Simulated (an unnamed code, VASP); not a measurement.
CdTe in VASP and in the unnamed code

```
Cd Te
1.0
     2.36054   -4.03615    0.00000
     2.36054    4.03615    0.00000
     0.00000    0.00000    7.63690
Cd Te
2 2
Direct
  0.84847 0.15153 0.99983
  0.15153 0.84847 0.49983
  0.18219 0.81781 0.87517
  0.81781 0.18219 0.37517
```

Measurements of this composition are mostly on another form, of space group No. 216.

Alike in both runs: task single point; functional PBE; k mesh 4 × 4 × 4; occupations gaussian, width 0.1 eV; no spin polarisation.

|  | VASP | unnamed code |
| --- | --- | --- |
| version | VASP 6.6.1 | unnamed code |
| potentials or method | VASP PAW PBE potentials, release 64 (Cd, Te) | scalar-relativistic, plane waves, PAW |
| plane-wave cutoff (eV) | 520 | 420 |
| valence electrons in the cell | 36 | 72 |

The unnamed code gave:

```
gap on the k mesh at the Fermi level (eV)       : 0.60
least direct gap on the mesh (eV)               : 0.60
pressure (GPa)                                  : -0.1
largest component of the traceless stress (GPa) : 0.09
rms of the force components (eV/Å)              : 0.030
```

Question: Estimate VASP's values.

Answer: gap on the k mesh at the Fermi level (eV): 0.60; least direct gap on the mesh (eV): 0.60; pressure (GPa): 0.0; largest component of the traceless stress (GPa): 0.08; rms of the force components (eV/Å): 0.030.

Atom by atom the forces differ by 0.001 eV/Å (rms over components). The two sets of potentials don't hold the same shells in valence.

Caveats: spin-orbit coupling is left out, which moves the levels of the heavy elements. A hybrid or GW would open this gap; PBE tends to underestimate it.

Cost of the runs:

|  | VASP | unnamed code |
| --- | --- | --- |
| wall time | not given | 9.8 s |
| run on | 1 core | 1 thread |
| processor | Intel Xeon Platinum 8488C (Sapphire Rapids) | AMD EPYC 7R43 (Zen 3) |
| launch command | `mpirun -np 1 vasp_std > vasp.out` | `dft run input.yaml --threads 1 --pin off --max-ram 2560MiB --backend cpu --events-out ev --progress --plain --runs-dir out` |

Each run was timed once on a host shared with other jobs, which can slow it. A time includes anything else that the run computed. The unnamed code was a development build. These times show the scale of the cost.
